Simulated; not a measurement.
Crystal: SiF4.

```
Si F
1.0
    -2.67526    2.67036    2.71876
     2.70237   -2.65545    2.73097
     2.67801    2.65820   -2.70385
Si F
1 4
Direct
  0.01900 0.00634 0.97946
  0.32750 0.34149 0.32796
  0.64654 0.99518 0.99543
  0.99511 0.94608 0.63028
  0.01185 0.71091 0.06687
```

Base run:

```yaml
Program: an electronic-structure code
Functional: PBE
Potentials_or_basis: PseudoDojo standard (PBE files)
Cutoff: 1143 eV
Density_cutoff: 4572 eV
k_mesh: 7 × 7 × 7
Occupations: fermi-dirac, width 0.05 eV
Spin: no spin polarisation
```

Its results: band gap on the k mesh 6.76 eV, indirect (least direct gap 6.99 eV); pressure 1.7 GPa; largest force 5.704 eV/Å.

The run is repeated on the same cell with these changes: potentials or basis from PseudoDojo standard (PBE files) to built-in PAW; cutoff from 1143 eV to 420 eV (not typed: the program's choice for these potentials); k mesh from 7 × 7 × 7 to 3 × 3 × 3. What comes out?

Band gap on the k mesh 6.81 eV, indirect (least direct gap 6.99 eV); pressure 2.0 GPa; largest force 5.702 eV/Å.

Caveats: some runs use coarse meshes; forces of over 1 eV/Å show positions far from the minimum, so gaps and moduli don't describe the material at rest; odd divisions of the mesh miss points on the zone boundary, where band edges often lie, so the gap on the mesh can be too wide (some runs).

Wall times with 5 atoms in the input: PBE single point, 1.6 s; PBE band structure, 2.1 min. They ran on 2 threads of Arm Neoverse V1. Launch command: `dft run input.yaml --threads 2 --pin off --max-ram 5632MiB --backend cpu --events-out ev --progress --plain --runs-dir out`. This isn't a like-for-like benchmark. The hosts were shared, so the times are rough. The program was a development build.
